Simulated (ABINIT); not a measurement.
# InTe (P1) in ABINIT: convergence with cutoff

Aim: find how far cutoff must go before the results for InTe settle, at LDA. This setting moves, with any that are tied to it; all else stays.

Everything below comes from runs of ABINIT 10.8.3 (patched build). Logs are shortened: lines on timing, memory, paths and dates and some standing lists are left out, and cuts for length are marked. The log counts tension as positive stress, the text compression.

## 1. The cell of the first run

The typed cell holds 2 atoms: a = 4.356 Å, b = 4.356 Å, c = 4.356 Å, α = 60.00°, β = 60.00°, γ = 60.00°.

The cell isn't the ideal one: atoms moved at random, drawn with an rms of 0.05 Å.

## 2. With cutoff 7 Ha

run.abi

```
pp_dirpath "./"
pseudos "Te.hgh, In.hgh"

acell 8.231227049 8.231227049 8.231227049
rprim
     0.0000000000     0.7071067812     0.7071067812
     0.7071067812     0.0000000000     0.7071067812
     0.7071067812     0.7071067812     0.0000000000
ntypat 2
znucl 52 49
natom 2
typat 1 2
xred
     0.5023910000     0.5056380000     0.4926300000
     0.0002940000    -0.0120640000     0.0050460000
chkprim 0
chksymtnons 0
tolsym 1.0e-6

ecut 190.479704 eV

kptopt 1
ngkpt 8 8 8
nshiftk 1
shiftk 0.0 0.0 0.0

ixc 7

nband 9
occopt 4
tsmear 0.00183747

nstep 100
tolvrs 1.0e-10

iomode 3
prtwf 0
prtden 0
prteig 0
prtebands 0
enunit 1
```

Potentials or basis: HGH LDA.

Command:

```bash
> abinit run.abi > log 2>&1
```

Wall time 17 s (1 thread of Arm Neoverse V1, shared host); peak memory 0.07 GiB.

It converged, with:

| Property | Result |
| --- | --- |
| Free energy | -279.9247 eV |
| Largest force | 0.051 eV/Å |
| Band gap on the k mesh | none (metal or under the smearing width) |
| Valence electrons inside the program's atomic spheres | Te 2.03; In 0.64 |

## 3. With cutoff 9 Ha

run.abi, as its differences from that of step 2:

```diff
@@ -19,3 +19,3 @@
 
-ecut 190.479704 eV
+ecut 244.902476 eV
```

Potentials or basis: HGH LDA.

Command:

```bash
> abinit run.abi > log 2>&1
```

It took 29 s on 1 thread of Arm Neoverse V1, shared host; peak memory 0.07 GiB.

The run converged. Its results:

```yaml
Free_energy: -280.5689 eV
Largest_force: 0.069 eV/Å
Band_gap_on_the_k_mesh: none (metal or under the smearing width)
Valence_electrons_inside_the_program's_atomic_spheres: Te 2.12; In 0.64
```

## 4. With cutoff 11 Ha

run.abi, as its differences from that of step 3:

```diff
@@ -19,3 +19,3 @@
 
-ecut 244.902476 eV
+ecut 299.325249 eV
```

Command:

```bash
> abinit run.abi > log 2>&1
```

Wall time 41 s (1 thread of Arm Neoverse V1, shared host); peak memory 0.08 GiB.

Results (log left out):

```yaml
Free_energy: -280.7277 eV
Largest_force: 0.064 eV/Å
Band_gap_on_the_k_mesh: none (metal or under the smearing width)
Valence_electrons_inside_the_program's_atomic_spheres: Te 2.16; In 0.64
```

## 5. With cutoff 12.5 Ha

run.abi, as its differences from that of step 4:

```diff
@@ -19,3 +19,3 @@
 
-ecut 299.325249 eV
+ecut 340.142328 eV
```

Command:

```bash
> abinit run.abi > log 2>&1
```

It took 55 s on 1 thread of Arm Neoverse V1, shared host; peak memory 0.08 GiB.

It converged, with:

| Quantity | Value |
| --- | --- |
| Free energy | -280.7749 eV |
| Largest force | 0.063 eV/Å |
| Band gap on the k mesh | none (metal or under the smearing width) |
| Valence electrons inside the program's atomic spheres | Te 2.14; In 0.65 |

## 6. With cutoff 15.5 Ha

run.abi, as its differences from that of step 5:

```diff
@@ -19,3 +19,3 @@
 
-ecut 340.142328 eV
+ecut 421.776487 eV
```

Potentials or basis: HGH LDA.

Command:

```bash
> abinit run.abi > log 2>&1
```

Run time: 64 s. Hardware: 1 thread of Arm Neoverse V1, shared host; peak memory 0.1 GiB.

It converged, with:

```
Free energy                                           : -280.8189 eV
Largest force                                         : 0.064 eV/Å
Band gap on the k mesh                                : none (metal or under the smearing width)
Valence electrons inside the program's atomic spheres : Te 2.15; In 0.65
```

## 7. With cutoff 18 Ha

run.abi, as its differences from that of step 6:

```diff
@@ -19,3 +19,3 @@
 
-ecut 421.776487 eV
+ecut 489.804952 eV
```

Command:

```bash
> abinit run.abi > log 2>&1
```

Run time: 74 s. Hardware: 1 thread of Arm Neoverse V1, shared host; peak memory 0.11 GiB.

It converged, with:

```yaml
Free_energy: -280.8366 eV
Pressure: -2.3 GPa
Largest_force: 0.064 eV/Å
Band_gap_on_the_k_mesh: none (metal or under the smearing width)
Valence_electrons_inside_the_program's_atomic_spheres: Te 2.15; In 0.65
```

## 8. With cutoff 20.5 Ha

run.abi, as its differences from that of step 7:

```diff
@@ -19,3 +19,3 @@
 
-ecut 489.804952 eV
+ecut 557.833418 eV
```

Command:

```bash
> abinit run.abi > log 2>&1
```

Wall time 1.7 min (1 thread of Arm Neoverse V1, shared host); peak memory 0.12 GiB.

The run converged. Its results:

```
Free energy                                           : -280.8452 eV
Pressure                                              : -2.2 GPa
Largest force                                         : 0.064 eV/Å
Band gap on the k mesh                                : none (metal or under the smearing width)
Valence electrons inside the program's atomic spheres : Te 2.15; In 0.65
```

## 9. With cutoff 24.5 Ha

run.abi, as its differences from that of step 8:

```diff
@@ -19,3 +19,3 @@
 
-ecut 557.833418 eV
+ecut 666.678963 eV
```

Potentials or basis: HGH LDA.

Command:

```bash
> abinit run.abi > log 2>&1
```

Run time: 2.3 min. Hardware: 1 thread of Arm Neoverse V1, shared host; peak memory 0.14 GiB.

The run converged. Its results:

```yaml
Free_energy: -280.8499 eV
Pressure: -2.2 GPa
Largest_force: 0.064 eV/Å
Band_gap_on_the_k_mesh: none (metal or under the smearing width)
Valence_electrons_inside_the_program's_atomic_spheres: Te 2.14; In 0.65
```

## 10. With cutoff 29 Ha

run.abi, as its differences from that of step 9:

```diff
@@ -19,3 +19,3 @@
 
-ecut 666.678963 eV
+ecut 789.130201 eV
```

Potentials or basis: HGH LDA.

Command:

```bash
> abinit run.abi > log 2>&1
```

run.abo:

```text
.Version 10.8.3 of ABINIT
 Symmetries : space group P1 (#  1); Bravais aP (primitive triclinic)
================================================================================
 Values of the parameters that define the memory need of the present run
     intxc =       0    ionmov =       0      iscf =       7    lmnmax =       6
     lnmax =       6     mgfft =      40  mpssoang =       3    mqgrid =    3001
     natom =       2  nloc_mem =       1    nspden =       1   nspinor =       1
    nsppol =       1      nsym =       1    n1xccc =       0    ntypat =       2
    occopt =       4   xclevel =       1
       mpw =        2954          nfft =       64000          nkpt =         260
================================================================================
================================================================================

--------------------------------------------------------------------------------
------------- Echo of variables that govern the present computation ------------
--------------------------------------------------------------------------------
 -outvars: echo values of preprocessed input variables --------
            acell      8.2312270490E+00  8.2312270490E+00  8.2312270490E+00 Bohr
              amu      1.27600000E+02  1.14820000E+02
          chkprim           0
      chksymtnons           0
             ecut      2.90000000E+01 Hartree
           enunit           1
                       outvar_i_n : Printing only first  50 k-points.
              ixc           7
                       outvar_i_n : Printing only first  50 k-points.
         kptrlatt        8    0    0      0    8    0      0    0    8
          kptrlen      6.58498164E+01
            natom           2
            nband           9
            ngfft          40      40      40
             nkpt         260
            nstep         100
             nsym           1
           ntypat           2
                       prtocc : prtvol=0, do not print more k-points.
           occopt           4
           prtden           0
        prtebands           0
           prteig           0
            prtwf           0
            rprim      0.0000000000E+00  7.0710678120E-01  7.0710678120E-01
                       7.0710678120E-01  0.0000000000E+00  7.0710678120E-01
                       7.0710678120E-01  7.0710678120E-01  0.0000000000E+00
          spgroup           1
           tolsym      1.00000000E-06
           tolvrs      1.00000000E-10
           tsmear      1.83747000E-03 Hartree
            typat      1  2
                       outvars : Printing only first  50 k-points.
           xangst      3.0746654380E+00  3.0646646780E+00  3.1047293179E+00
                      -2.1615439986E-02  1.6447199989E-02 -3.6251599976E-02
            xcart      5.8102756065E+00  5.7913769091E+00  5.8670881060E+00
                      -4.0847261664E-02  3.1080703517E-02 -6.8505595581E-02
             xred      5.0239100000E-01  5.0563800000E-01  4.9263000000E-01
                       2.9400000000E-04 -1.2064000000E-02  5.0460000000E-03
            znucl       52.00000   49.00000

================================================================================

 chkinp: Checking input parameters for consistency.

================================================================================
== DATASET  1 ==================================================================

--- !DatasetInfo
iteration_state: {dtset: 1, }
dimensions: {natom: 2, nkpt: 260, mband: 9, nsppol: 1, nspinor: 1, nspden: 1, mpw: 2954, }
cutoff_energies: {ecut:  29.0, pawecutdg:  -1.0, }
electrons: {nelect:   9.00000000E+00, charge:   0.00000000E+00, occopt:   4.00000000E+00, tsmear:   1.83747000E-03, }
meta: {optdriver: 0, ionmov: 0, optcell: 0, iscf: 7, paral_kgb: 0, }
...

 Exchange-correlation functional for the present dataset will be:
  LDA: Perdew-Wang 92 LSD fit to Ceperley-Alder data - ixc=7
  J.P.Perdew and Y.Wang, PRB 45, 13244 (1992)

 Real(R)+Recip(G) space primitive vectors, cartesian coordinates (Bohr,Bohr^-1):
 R(1)=  0.0000000  5.8203565  5.8203565  G(1)= -0.0859054  0.0859054  0.0859054
[... 50 lines left out ...]
 Cartesian components of stress tensor (hartree/bohr^3)
  sigma(1 1)=  7.70475516E-05  sigma(3 2)=  1.31690858E-06
  sigma(2 2)=  7.50969764E-05  sigma(3 1)= -6.70379363E-07
  sigma(3 3)=  6.78559992E-05  sigma(2 1)=  3.44018122E-07

--- !ResultsGS
iteration_state: {dtset: 1, }
comment   : Summary of ground state results
lattice_vectors:
- [  0.0000000,   5.8203565,   5.8203565, ]
- [  5.8203565,   0.0000000,   5.8203565, ]
- [  5.8203565,   5.8203565,   0.0000000, ]
lattice_lengths: [   8.23123,    8.23123,    8.23123, ]
lattice_angles: [ 60.000,  60.000,  60.000, ] # degrees, (23, 13, 12)
lattice_volume:   3.9434719E+02
convergence: {deltae: -3.695E-13, res2:  2.888E-11, residm:  4.592E-05, diffor: null, }
etotal    :  -1.03210816E+01
entropy   :   0.00000000E+00
fermie    :   6.05530994E-02
cartesian_stress_tensor: # hartree/bohr^3
- [  7.70475516E-05,   3.44018122E-07,  -6.70379363E-07, ]
- [  3.44018122E-07,   7.50969764E-05,   1.31690858E-06, ]
- [ -6.70379363E-07,   1.31690858E-06,   6.78559992E-05, ]
pressure_GPa:  -2.1575E+00
xred      :
- [  5.0239E-01,   5.0564E-01,   4.9263E-01, Te]
- [  2.9400E-04,  -1.2064E-02,   5.0460E-03, In]
cartesian_forces: # hartree/bohr
- [ -2.78158201E-04,   5.46844468E-04,  -1.07539541E-03, ]
- [  2.78158201E-04,  -5.46844468E-04,   1.07539541E-03, ]
force_length_stats: {min:   1.23809779E-03, max:   1.23809779E-03, mean:   1.23809779E-03, }
...

 Integrated electronic density in atomic spheres:
 ------------------------------------------------
 Atom  Sphere_radius  Integrated_density
    1        2.00000          2.14218692
    2        2.00000          0.64745575
================================================================================

 ----iterations are completed or convergence reached----

 Mean square residual over all n,k,spin=   94.607E-09; max=  45.924E-06
 reduced coordinates (array xred) for    2 atoms
       0.502391000000      0.505638000000      0.492630000000
       0.000294000000     -0.012064000000      0.005046000000
 rms dE/dt=  4.9657E-03; max dE/dt=  7.8782E-03; dE/dt below (all hartree)
    1       0.003076352316      0.007878159211     -0.001563847470
    2      -0.003076357466     -0.007878169809      0.001563852229

 cartesian coordinates (angstrom) at end:
    1      3.07466543796556     3.06466467797218     3.10472931794567
    2     -0.02161543998570     0.01644719998912    -0.03625159997601

 cartesian forces (hartree/bohr) at end:
    1     -0.00027815820126     0.00054684446803    -0.00107539540985
    2      0.00027815820126    -0.00054684446803     0.00107539540985
 frms,max,avg= 7.1481609E-04 1.0753954E-03   2.960E-11 -4.384E-10  8.808E-10 h/b

 cartesian forces (eV/Angstrom) at end:
    1     -0.01430346980387     0.02811987315327    -0.05529905536675
    2      0.01430346980387    -0.02811987315327     0.05529905536675
 frms,max,avg= 3.6757321E-02 5.5299055E-02   1.522E-09 -2.254E-08  4.529E-08 e/A
 length scales=  8.231227049000  8.231227049000  8.231227049000 bohr
              =  4.355777769144  4.355777769144  4.355777769144 angstroms
 Fermi (or HOMO) energy (eV) =   1.64773   Average Vxc (eV)=  -8.45642
 Eigenvalues (   eV  ) for nkpt= 260  k points:
 kpt#   1, nband=  9, wtk=  0.00195, kpt=  0.0000  0.0000  0.0000 (reduced coord)
 -11.10462   -0.81121   -0.01322   -0.00517    0.00072    6.78945    6.82484    6.93870
   7.16697
 prteigrs : prtvol=0 or 1, do not print more k-points.

--- !EnergyTerms
iteration_state     : {dtset: 1, }
comment             : Components of total free energy in Hartree
kinetic             :  3.21195133392837E+00
hartree             :  6.47124821365250E-01
xc                  : -2.51930241071789E+00
Ewald energy        : -1.05452942433807E+01
psp_core            :  1.31981024717767E+00
local_psp           : -2.60832043836938E+00
non_local_psp       :  1.72996524119081E-01
internal            : -1.03210341658776E+01
'-kT*entropy'       : -4.73864302421982E-05
total_energy        : -1.03210815523079E+01
total_energy_eV     : -2.80850936596119E+02
band_energy         : -1.21413253025030E+00
...

 Cartesian components of stress tensor (hartree/bohr^3)
  sigma(1 1)=  7.70475516E-05  sigma(3 2)=  1.31690858E-06
  sigma(2 2)=  7.50969764E-05  sigma(3 1)= -6.70379363E-07
  sigma(3 3)=  6.78559992E-05  sigma(2 1)=  3.44018122E-07

-Cartesian components of stress tensor (GPa)         [Pressure= -2.1575E+00 GPa]
- sigma(1 1)=  2.26681723E+00  sigma(3 2)=  3.87447881E-02
- sigma(2 2)=  2.20942933E+00  sigma(3 1)= -1.97232418E-02
- sigma(3 3)=  1.99639242E+00  sigma(2 1)=  1.01213626E-02

== END DATASET(S) ==============================================================
================================================================================

 -outvars: echo values of variables after computation  --------
            acell      8.2312270490E+00  8.2312270490E+00  8.2312270490E+00 Bohr
           etotal     -1.0321081552E+01
            fcart     -2.7815820126E-04  5.4684446803E-04 -1.0753954099E-03
                       2.7815820126E-04 -5.4684446803E-04  1.0753954099E-03
            rprim      0.0000000000E+00  7.0710678120E-01  7.0710678120E-01
                       7.0710678120E-01  0.0000000000E+00  7.0710678120E-01
                       7.0710678120E-01  7.0710678120E-01  0.0000000000E+00
           strten      7.7047551617E-05  7.5096976384E-05  6.7855999156E-05
                       1.3169085791E-06 -6.7037936301E-07  3.4401812248E-07
           xangst      3.0746654380E+00  3.0646646780E+00  3.1047293179E+00
                      -2.1615439986E-02  1.6447199989E-02 -3.6251599976E-02
             xred      5.0239100000E-01  5.0563800000E-01  4.9263000000E-01
                       2.9400000000E-04 -1.2064000000E-02  5.0460000000E-03
 Calculation completed.
```

Wall time 2.6 min (1 thread of Arm Neoverse V1, shared host); peak memory 0.17 GiB.

What came out:

```
Free energy                                           : -280.8509 eV
Pressure                                              : -2.2 GPa
Largest force                                         : 0.064 eV/Å
Band gap on the k mesh                                : none (metal or under the smearing width)
Valence electrons inside the program's atomic spheres : Te 2.14; In 0.65
```

## 11. Summary

```
 cutoff  energy less the tightest run (meV/atom)  largest force (eV/Å)  SCF cycles  CPU time (s)  peak memory (GiB)
   7 Ha                                   463.12                 0.051           8            17               0.07
   9 Ha                                   141.03                 0.069           8            29               0.07
  11 Ha                                    61.60                 0.064           8            41               0.08
12.5 Ha                                    38.00                 0.063           8            55               0.08
15.5 Ha                                    16.00                 0.064           8            64                0.1
  18 Ha                                     7.15                 0.064           8            74               0.11
20.5 Ha                                     2.86                 0.064           8           100               0.12
24.5 Ha                                     0.51                 0.064           8           140               0.14
  29 Ha                                     0.00                 0.064           8           150               0.17
```

Against the tightest run, the energy stays within 1 meV/atom from 24.5 Ha on; the largest force stays within 0.005 eV/Å from 11 Ha on. The tightest run that finished is the yardstick and may itself not be fully converged.

Caveats: HGH potentials are hard and often keep d shells in the core, so these values are rough.
